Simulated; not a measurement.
# Be₃Ru: what symmetry allows forces and stress to be

```
CELL_PARAMETERS angstrom
-1.69035 1.53715 3.85158
1.76300 -1.53715 3.88225
1.69035 1.53715 -3.85158
ATOMIC_POSITIONS crystal
Be 0.76484 0.29337 0.52853
Be 0.24098 0.75388 0.51290
Be 0.50190 0.47383 0.97193
Ru 0.99228 0.97892 0.98664
```

Computed with DFT PBEsol, scalar-relativistic, plane waves, PAW.

Settings: cutoff 420 eV, Γ-centred mesh 16×16×16 on the computed 4-atom cell, Gaussian smearing of 0.10 eV; no spin polarisation.

This distorted cell has space group Cm, with 2 operations.

Task: Without a calculation: in which directions can each atom feel a force?

Result: A force must be left unchanged by every operation that keeps its atom in place, so it lies in the space that those operations leave fixed. Atoms that the group maps onto each other feel forces of one size.
```csv
atom,site symmetry,operations at the site,equivalent to atom,allowed force (Cartesian)
Be1,m,2,1,"in the plane normal to (0.00, 1.00, 0.00)"
Be2,m,2,2,"in the plane normal to (0.00, 1.00, 0.00)"
Be3,m,2,3,"in the plane normal to (0.00, 1.00, 0.00)"
Ru4,m,2,4,"in the plane normal to (0.00, 1.00, 0.00)"
```

That leaves 8 independent force components of 12, tied by 2 conditions that the forces sum to zero, so 6 remain. A relaxation in this cell that keeps the symmetry moves the atoms in these directions alone.

Task: And the stress tensor?

Result: It must be invariant under the point group, which leaves 4 independent components: yz, xy vanish.

Task: Do the computed values obey this?

Result: Yes. Forces (eV/Å):
```
Be1 -0.567  0.000 -0.806
Be2  0.031  0.000  0.297
Be3  0.421  0.000  0.018
Ru4  0.114  0.000  0.492
```

Stress (GPa, compression positive, xx yy zz yz xz xy): -16.03 -10.04 -17.33 0.00 -1.01 0.00. The program imposes the same operations on density, forces and stress, so this confirms the analysis and is no independent test of the calculation.

Time and hardware: the PBEsol single point behind this (4 atoms in its input) took 2.1 min (wall time) on one thread (processor not recorded). Launch command: `dft run input.yaml --threads 1 --pin off --max-ram 1331MiB --backend cpu --events-out ev --progress --plain --runs-dir out`. The program was a development build.
